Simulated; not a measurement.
## What strain does to Ba₂NCl (R-3m)

Ba₂NCl (R-3m) from a database of computed structures, relaxed with r2SCAN in a PAW code. The symmetry is R-3m (No. 166, trigonal); conventional cell a = 4.103 Å, c = 22.870 Å, 27.79 Å³ an atom. Around Ba lie 3 N at 2.79 Å and 3 Cl at 3.33 Å; around N lie 6 Ba at 2.79 Å; around Cl lie 6 Ba at 3.33 Å.

The axes x, y and z are those of this cell:
```yaml
crystal:
  lattice:
    - [2.05157, 1.18448, 7.62338]
    - [-2.05157, 1.18448, 7.62338]
    - [0.00000, -2.36895, 7.62338]
  atoms:
    - { symbol: Ba, position: [0.23104, 0.23104, 0.23104] }
    - { symbol: Ba, position: [0.76896, 0.76896, 0.76896] }
    - { symbol: N, position: [0.50000, 0.50000, 0.50000] }
    - { symbol: Cl, position: [0.00000, 0.00000, 0.00000] }
```

Unstrained: PBE gives a direct gap of 1.067 eV at F. r2SCAN gives a direct gap of 1.262 eV at F. With HSE06 the gap is 1.939 eV and direct, at F. Meshes: PBE 8×8×8, r2SCAN 8×8×8, HSE06 6×6×6. Strains are changes of length per length, and xy shears are angles. After each strain the atoms were relaxed again with r2SCAN in this cell and within any symmetry left, so distortions that break it or need a larger cell weren't tested; points keep the names that they have in the unstrained zone. Calculated for a static, non-magnetic cell.

Changes of the least gap in eV (an overlap counts as a negative gap):

| strain | volume change (%) | space group | PBE | r2SCAN | HSE06 | energy rise, r2SCAN (meV/atom) |
| --- | --- | --- | --- | --- | --- | --- |
| xy shear, engineering strain (angle) +5.25 % | -0.1 | P-1 | -0.114 | -0.121 | -0.100 | 4.4 |
| uniaxial -3.7 % along x | -3.7 | C2/m | -0.100 | -0.103 | -0.088 | 8.7 |
| uniaxial +5.21 % along z | +5.2 | R-3m | +0.216 | +0.227 | +0.221 | 17.9 |
| isotropic +5.4 % on every length | +17.1 | R-3m | +0.297 | +0.314 | +0.259 | 83.6 |

Xy shear, engineering strain (angle) +5.25 %. HSE06: the gap goes from 1.939 to 1.839 eV (-0.100 eV). Stress change with r2SCAN, compression positive: xx +0.10, yy +0.09, zz +0.06, xy -0.97, xz -0.41, yz +0.03 GPa.

Uniaxial -3.7 % along x, other directions held. HSE06: the gap goes from 1.939 to 1.851 eV (-0.088 eV). Stress change with r2SCAN, compression positive: xx +2.80, yy +1.23, zz +1.30, yz +0.38 GPa.

Uniaxial +5.21 % along z, other directions held. HSE06: the gap goes from 1.939 to 2.160 eV (+0.221 eV). Stress change with r2SCAN, compression positive: xx -1.20, yy -1.20, zz -3.86 GPa.

Isotropic +5.4 % on every length. HSE06: the gap goes from 1.939 to 2.198 eV (+0.259 eV); it turns from direct (F) to indirect (F → Γ); least and direct gap lie within 0.04 eV, so its kind isn't settled. Stress change with r2SCAN, compression positive: xx -4.84, yy -4.84, zz -4.91 GPa.

The runs are scalar-relativistic, without spin-orbit coupling.

Wall times with 4 atoms in the input: PBE single point (5 runs), 3.1 to 13 s each; r2SCAN single point (5 runs), 8 to 32 s each; HSE06 single point (5 runs), 3.6 to 7.2 min each. They ran on 4 threads of Arm Neoverse V1. Launch command: `dft run input.yaml --threads 4 --pin off --max-ram 4608MiB --backend cpu --events-out ev --progress --plain --runs-dir out`. This isn't a like-for-like benchmark. The hosts were shared, so the times are rough. The program was a development build.
